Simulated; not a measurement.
# Two states of FeBiO$_{3}$

```
Bi Fe O
1.0
     2.76466    1.59618    4.58228
    -2.76466    1.59618    4.58228
     0.00000   -6.38471    9.16456
Bi Fe O
4 4 12
Direct
  0.00000 0.00000 0.00000
  0.00000 0.00000 0.50000
  0.50000 0.50000 0.25000
  0.50000 0.50000 0.75000
  0.22109 0.22109 0.11055
  0.22109 0.22109 0.61055
  0.72109 0.72109 0.36055
  0.72109 0.72109 0.86055
  0.39830 0.52383 0.46744
  0.39830 0.52383 0.96744
  0.93489 0.39830 0.26192
  0.93489 0.39830 0.76192
  0.52383 0.93489 0.19915
  0.52383 0.93489 0.69915
  0.43489 0.02383 0.44915
  0.43489 0.02383 0.94915
  0.02383 0.89830 0.21744
  0.02383 0.89830 0.71744
  0.89830 0.43489 0.01192
  0.89830 0.43489 0.51192
```

Level: PBE, with U = 5.96 eV and J = 0.75 eV on Fe d (all-electron-ortho-atomic projectors); 420 eV; 4×4×2 (shifted by 0.5, 0.5, 0 steps) mesh; fermi-dirac occupations (width 0.0196 eV); the program, fixed geometry. The cell carries a charge of -2 e on a uniform background.

State A: Fe5 up, Fe6 up, Fe7 down, Fe8 down (collinear spin). State B: Fe5 up, Fe6 down, Fe7 up, Fe8 down (collinear spin).

**Question.** Compare the two self-consistent states.

**Answer.** State A is lower by 16.7 meV an atom at zero smearing.

```csv
state,free energy (meV/atom),largest moment in a small sphere (μB),net moment (μB/cell),gap on mesh (eV),pressure (GPa),largest force (eV/Å)
A,0.0,3.75,2.00,1.62,n/a,1.59
B,16.7,3.78,0.00,1.69,n/a,1.63
```

Origin: a database entry at a rescaled volume. Caveats: an odd or shifted mesh can miss the band edges, so this level's true gap may be smaller; no spin-orbit coupling, which can shift this gap by tenths of an eV; atoms or cell far from equilibrium; charged cell with a uniform background; gaps of Fe, Co and Ni magnets come out low on these datasets.

Run times: of two timed runs behind this (inputs of 20 atoms), the shorter needed 2.1 min of wall time and the longer 3.7 min, on 4 threads (processor not recorded). The program was a development build.
